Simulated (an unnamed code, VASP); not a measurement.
**Two plane-wave programs on HgS**

Contents of POSCAR:

```
HgS
1.0
    0.0000000000      2.9258500000      2.9258500000
    2.9258500000      0.0000000000      2.9258500000
    2.9258500000      2.9258500000      0.0000000000
Hg S
1 1
Direct
    0.0000000000      0.0000000000      0.0000000000
    0.7500000000      0.7500000000      0.7500000000
```

The input INCAR.step1:

```
SYSTEM = HgS
ALGO     = Normal         ! electronic algorithm
EDIFF    = 1E-5           ! SCF threshold, eV
ENCUT    = 520            ! plane-wave cutoff, eV
GGA      = PE             ! functional
ISIF     = 2              ! what is computed and relaxed
ISMEAR   = -1             ! smearing method
LASPH    = .True.         ! aspherical terms in the spheres
LCHARG   = .False.        ! write CHGCAR
LREAL    = .False.        ! projectors in reciprocal space
LWAVE    = .True.         ! write WAVECAR
NELM     = 80             ! most SCF steps
PREC     = Accurate       ! precision mode
SIGMA    = 0.05           ! smearing width, eV
```

Contents of INCAR.step2:

```
SYSTEM = HgS
AEXX     = 1.0            ! exact-exchange fraction
AGGAC    = 0.0          
ALDAC    = 0.0          
ALGO     = Normal         ! electronic algorithm
EDIFF    = 1E-7           ! SCF threshold, eV
ENCUT    = 520            ! plane-wave cutoff, eV
GGA      = PE             ! functional
HFRCUT   = -1           
ISIF     = 2              ! what is computed and relaxed
ISMEAR   = -1             ! smearing method
ISTART   = 1            
LASPH    = .True.         ! aspherical terms in the spheres
LCHARG   = .False.        ! write CHGCAR
LHFCALC  = .True.         ! exact exchange
LREAL    = .False.        ! projectors in reciprocal space
LWAVE    = .False.        ! write WAVECAR
NELM     = 80             ! most SCF steps
PREC     = Accurate       ! precision mode
PRECFOCK = Normal       
SIGMA    = 0.05           ! smearing width, eV
```

The input KPOINTS:

```
k-points
0
Gamma
  4 4 4
  0 0 0
```

The input KPOINTS_OPT:

```
path GXWKGLUWLK,UX
12
line-mode
reciprocal
 0.0000000000  0.0000000000  0.0000000000  G
 0.5000000000  0.0000000000  0.5000000000  X

 0.5000000000  0.0000000000  0.5000000000  X
 0.5000000000  0.2500000000  0.7500000000  W

 0.5000000000  0.2500000000  0.7500000000  W
 0.3750000000  0.3750000000  0.7500000000  K

 0.3750000000  0.3750000000  0.7500000000  K
 0.0000000000  0.0000000000  0.0000000000  G

 0.0000000000  0.0000000000  0.0000000000  G
 0.5000000000  0.5000000000  0.5000000000  L

 0.5000000000  0.5000000000  0.5000000000  L
 0.6250000000  0.2500000000  0.6250000000  U

 0.6250000000  0.2500000000  0.6250000000  U
 0.5000000000  0.2500000000  0.7500000000  W

 0.5000000000  0.2500000000  0.7500000000  W
 0.5000000000  0.5000000000  0.5000000000  L

 0.5000000000  0.5000000000  0.5000000000  L
 0.3750000000  0.3750000000  0.7500000000  K

 0.6250000000  0.2500000000  0.6250000000  U
 0.5000000000  0.0000000000  0.5000000000  X
```

Contents of input.yaml:

```yaml
crystal:
  lattice:
    - [0.0, 2.92585, 2.92585]
    - [2.92585, 0.0, 2.92585]
    - [2.92585, 2.92585, 0.0]
  atoms:
    - { symbol: Hg, position: [0.0, 0.0, 0.0] }
    - { symbol: S, position: [0.75, 0.75, 0.75] }
hamiltonian:
  xc: hf
  pseudopotentials: { kind: paw }
kpoints:
  mp_grid: { grid: [4, 4, 4] }
  band_path:
    path:
      - [[0.0, 0.0, 0.0], [0.5, 0.0, 0.5], [0.5, 0.25, 0.75], [0.375, 0.375, 0.75], [0.0, 0.0, 0.0], [0.5, 0.5, 0.5], [0.625, 0.25, 0.625], [0.5, 0.25, 0.75], [0.5, 0.5, 0.5], [0.375, 0.375, 0.75]]
      - [[0.625, 0.25, 0.625], [0.5, 0.0, 0.5]]
    npoints: 4
scf:
  occupations: { method: fermi_dirac, width: 0.05 }
  n_extra_bands: 6
output:
  forces: true
  stress: true
  eigenvalues: true
  fatbands: false
```

Measurements of this composition are mostly on another form, of space group No. 152.

Alike in both runs: task band structure; functional HF; k mesh 4 × 4 × 4; occupations fermi-dirac, width 0.05 eV; no spin polarisation.

|  | VASP | unnamed code |
| --- | --- | --- |
| version | VASP 6.6.1 | unnamed code |
| potentials or method | VASP PAW PBE potentials, release 64 (Hg, S) | unnamed-code PAW |
| plane-wave cutoff (eV) | 520 | 420 |
| valence electrons in the cell | 18 | 26 |

```csv
,VASP,unnamed code,unnamed code less VASP
gap on the k mesh at the Fermi level (eV),6.68,6.67,-0.013
least direct gap on the mesh (eV),6.68,6.67,-0.013
gap along the band path (eV),6.68,6.67,-0.012
pressure (GPa),7.6,7.8,+0.19
```

The two sets of potentials don't hold the same shells in valence.

Caveats: the k mesh is coarse (spacing up to 0.46 Å⁻¹), so the values aren't converged, least of all with exact exchange; spin-orbit coupling is left out, which moves the levels of the heavy elements; the PAW data sets were made with another functional, which shifts forces and pressure a little (VASP); the pressure holds a Pulay correction of +0.4 GPa for the finite cutoff (unnamed code); the PAW data sets come from PBE, with cores solved anew for the run's functional, which leaves a small shift of forces and pressure (unnamed code); the thresholds are loose for stress (unnamed code).

Run times:

|  | VASP | unnamed code |
| --- | --- | --- |
| wall time | not given | 88 s |
| run on | 1 core | 2 threads |
| processor | Intel Xeon Platinum 8488C (Sapphire Rapids) | Intel Xeon at 2.7 GHz |
| launch command | `mpirun -np 1 vasp_std > vasp.out` | `dft run input.yaml --threads 2 --pin off --max-ram 5632MiB --backend cpu --events-out ev --progress --plain --runs-dir out` |

Each time is that of a single run on a shared host, so it is rough. A run may also have computed things that aren't shown. The unnamed code was a development build. These times show the scale of the cost.
